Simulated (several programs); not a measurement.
**CdSe (F-43m) from semi-empirical methods to plane-wave DFT**

Measured values to be reproduced:
- band gap: 1.69 eV (direct gap from (alpha E)^2 extrapolation; 300 K; “Band gap bowing of binary alloys: Experimental results compared to theoretical tight-binding supercell calculations for CdZnSe”; gap extrapolated from the absorption edge of an epitaxial film on GaAs; 2010; arxiv:1007.2297)

CdSe (F-43m) from a database of computed structures, relaxed with r2SCAN in the unnamed code, was computed with several methods. It is cubic, F-43m (No. 216); conventional cell a = 6.136 Å, 28.87 Å³ an atom. Around Cd lie 4 Se at 2.66 Å; around Se lie 4 Cd at 2.66 Å. No spin polarisation and no zero-point or thermal motion.

```cif
data_structure
_symmetry_space_group_name_H-M 'F-43m'
_symmetry_Int_Tables_number 216
_cell_length_a 6.1356
_cell_length_b 6.1356
_cell_length_c 6.1356
_cell_angle_alpha 90.000
_cell_angle_beta 90.000
_cell_angle_gamma 90.000
_cell_volume 230.98
loop_
_atom_site_label
_atom_site_type_symbol
_atom_site_symmetry_multiplicity
_atom_site_Wyckoff_symbol
_atom_site_fract_x
_atom_site_fract_y
_atom_site_fract_z
_atom_site_occupancy
Cd1 Cd 4 a 0.00000 0.00000 0.00000 1
Se1 Se 4 c 0.25000 0.25000 0.25000 1
```

Gaps and times are for a single point on this cell; volume and bulk modulus come from each method's own relaxation or energy curve at fixed shape. Times are rough, from shared hosts (AMD EPYC 7R13 Processor; Arm Neoverse V1; NVIDIA H100 80GB HBM3). A dagger marks a closed or tiny gap in a crystal that DFT finds insulating: a failure of the method or a wrong SCF state. PM6 (MOPAC), PM7 (MOPAC), GFN1-xTB (tblite), GFN2-xTB (tblite) treat a cluster of cells at its zone centre, which samples few k points: where these miss a band edge, the gap comes out too large for that reason alone. Gaps from k meshes are read at a limited set of points (mesh, symmetry points, PBE's band edges), so each method's own least gap may be somewhat smaller. Force fields have no electrons; where one was fitted to this phase, its volume and modulus reflect the fit. xTB and the PM methods were fitted mostly to molecules, and can miss a solid's gap by electronvolts. Minimal bases can be far off for gaps. Times of the plane-wave ladder aren't listed, since it ran on unlike processors and cards. GLLB-SC's gap includes the derivative discontinuity. G0W0 is at finite bands, cutoff and mesh. d marks a direct gap, i an indirect one (no mark: not told apart), a dash a value that wasn't computed or didn't pass its checks.

```csv
method,kind,gap (eV),own volume (Å³/atom),bulk modulus (GPa),atoms computed,processor time
PBEsol,semilocal,–,28.13,–,2,–
CdTeZnSeHgS0.sw (LAMMPS),force field,–,27.68,54,2,–
CdTeSe.bop.table (LAMMPS),force field,–,27.60,56,2,–
light PBE (260 eV and a coarse mesh),light plane-wave,0.55 d,–,–,2,1.1 s
PM7 (MOPAC),semi-empirical,4.25,31.30,99,cluster,–
GFN1-xTB (tblite),tight binding,0.00†,29.72,38,cluster,–
LDA,semilocal,0.28 d,27.12,–,2,–
PBE,semilocal,0.56 d,29.75,45,2,–
PM6 (MOPAC),semi-empirical,2.39,–,–,cluster,–
GFN2-xTB (tblite),tight binding,2.70,31.15,22,cluster,–
PBE/single zeta (GPAW),small basis,0.61 d,–,–,2,–
PBE/SZV (CP2K),small basis,0.79 d,31.39,44,2,–
r2SCAN,semilocal,1.04 d,28.87,52,2,–
GLLB-SC (GPAW),model potential,1.39,–,–,2,–
PBE/DZVP (CP2K),small basis,0.55 d,30.22,44,2,–
G0W0@r2SCAN (220 eV screening cutoff),many-body,1.54,–,–,2,–
PBE+SOC,semilocal,0.44 d,–,–,2,–
G0W0@HSE06 (220 eV screening cutoff),many-body,1.83,–,–,2,–
DDH-PBE0,hybrid,1.30 d,–,–,2,–
G0W0@LDA (140 eV screening cutoff),many-body,1.02,–,–,2,–
G0W0@PBE0 (220 eV screening cutoff),many-body,2.03,–,–,2,–
HSE06,hybrid,1.48 d,29.09,–,2,–
PBE0,hybrid,2.08 d,–,–,2,–
Hartree-Fock,exact exchange,7.50 d,–,–,2,–
r2SCAN0,hybrid,2.37 d,–,–,2,–
HSE06+SOC,hybrid,1.36 d,–,–,2,–
G0W0@PBE (220 eV screening cutoff),many-body,1.12,–,–,2,–
```

Against HSE06 (1.48 eV) and with closed or daggered gaps left aside, the nearest gap at the points sampled is that of G0W0@r2SCAN (220 eV screening cutoff) (+0.06 eV) and the farthest that of Hartree-Fock (+6.02 eV). HSE06 is only a yardstick of convenience, and nearness to it can be luck.

Volumes against r2SCAN's: PBEsol -2.6 %, CdTeZnSeHgS0.sw (LAMMPS) -4.1 %, CdTeSe.bop.table (LAMMPS) -4.4 %, PM7 (MOPAC) +8.4 %, GFN1-xTB (tblite) +2.9 %, LDA -6.1 %, PBE +3.0 %, GFN2-xTB (tblite) +7.9 %, PBE/SZV (CP2K) +8.7 %, PBE/DZVP (CP2K) +4.7 %, HSE06 +0.7 %.

Comparison with experiment:
- Band gap, measured 1.69 eV: light PBE (260 eV and a coarse mesh) -1.14 eV, PM7 (MOPAC) +2.56 eV, GFN1-xTB (tblite) -1.69 eV, LDA -1.41 eV, PBE -1.13 eV, PM6 (MOPAC) +0.70 eV, GFN2-xTB (tblite) +1.01 eV, PBE/single zeta (GPAW) -1.08 eV, PBE/SZV (CP2K) -0.90 eV, r2SCAN -0.65 eV, GLLB-SC (GPAW) -0.30 eV, PBE/DZVP (CP2K) -1.14 eV, G0W0@r2SCAN (220 eV screening cutoff) -0.15 eV, PBE+SOC -1.25 eV, G0W0@HSE06 (220 eV screening cutoff) +0.14 eV, DDH-PBE0 -0.39 eV, G0W0@LDA (140 eV screening cutoff) -0.67 eV, G0W0@PBE0 (220 eV screening cutoff) +0.34 eV, HSE06 -0.21 eV, PBE0 +0.39 eV, Hartree-Fock +5.81 eV, r2SCAN0 +0.68 eV, HSE06+SOC -0.33 eV, G0W0@PBE (220 eV screening cutoff) -0.57 eV.
The calculations are for a static lattice; samples hold vibrations, temperature and, in optical gaps, excitons. A measured value is shown where most reports agree with it, and only for the quantities listed.

Only the rows marked +SOC include spin-orbit coupling.
